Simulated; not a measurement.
# Defect calculation, host ZnS

Method: DFT PBE, scalar-relativistic, plane waves, PAW. (420 eV cutoff, 2×2×2 k-mesh, Gaussian smearing of 0.01 eV, no spin polarisation)

Host crystal, relaxed:

```
CELL_PARAMETERS angstrom
1.92366 1.11062 12.59321
-1.92366 1.11062 12.59321
0.00000 -2.22125 12.59321
ATOMIC_POSITIONS crystal
Zn 0.58336 0.58336 0.58336
Zn 0.99990 0.99990 0.99990
Zn 0.41656 0.41656 0.41656
Zn 0.16669 0.16669 0.16669
S 0.35407 0.35407 0.35407
S 0.10418 0.10418 0.10418
S 0.52096 0.52096 0.52096
S 0.93751 0.93751 0.93751
```

Supercell of 32 atoms, rows in host cell vectors: 2 0 -2; 0 2 -2; 1 1 -1. Atoms relax at the host's cell from a start displaced at random by 0.05 Å near the defect, so other minima may exist. The cell is small, so energies carry finite-size errors of tenths of an eV. The host's Kohn–Sham gap is 2.04 eV. Atoms are taken from and returned to the elements' standard states.

The defect is a foreign atom on a Zn site at (0.583, 0.583, 0.583) of the host cell.

| charge | E_f at the valence band top (eV) | moment (μB) | largest move (Å) | atoms near the site |
| --- | --- | --- | --- | --- |
| 0 | -1.13 | 0.00 | 0.08 | 3 S at 2.42 Å, 1 S at 2.43 Å |

(1) Which element is it? Judge by the nearest distance in charge 0 and covalent radii.
A. O
B. Mg
C. Ge
D. S
E. Na

Results:

(1) B. The nearest neighbour is S at 2.42 Å, and the summed covalent radii with S are 2.25 Å for Ge, 2.46 Å for Mg, 2.71 Å for Na, 1.71 Å for O, 2.10 Å for S, so Mg fits best. Bonds can miss such sums by a tenth of an ångström or more.

This form isn't the usual stable structure of the compound.

Time and hardware: 5 of the runs behind this (inputs of 2 to 32 atoms) took 5.3 to 36 s of wall time each (median 10 s), on 1 to 10 threads of Intel Xeon 6975P-C (Granite Rapids) or Intel Xeon Platinum 8259CL (Skylake/Cascade Lake), where recorded. Of these: PBE single point, 5.6 s on 4 threads; PBE relaxation, 36 s on 4 threads. This isn't a like-for-like benchmark. Some machines were shared, so the times are rough. The program was a development build.
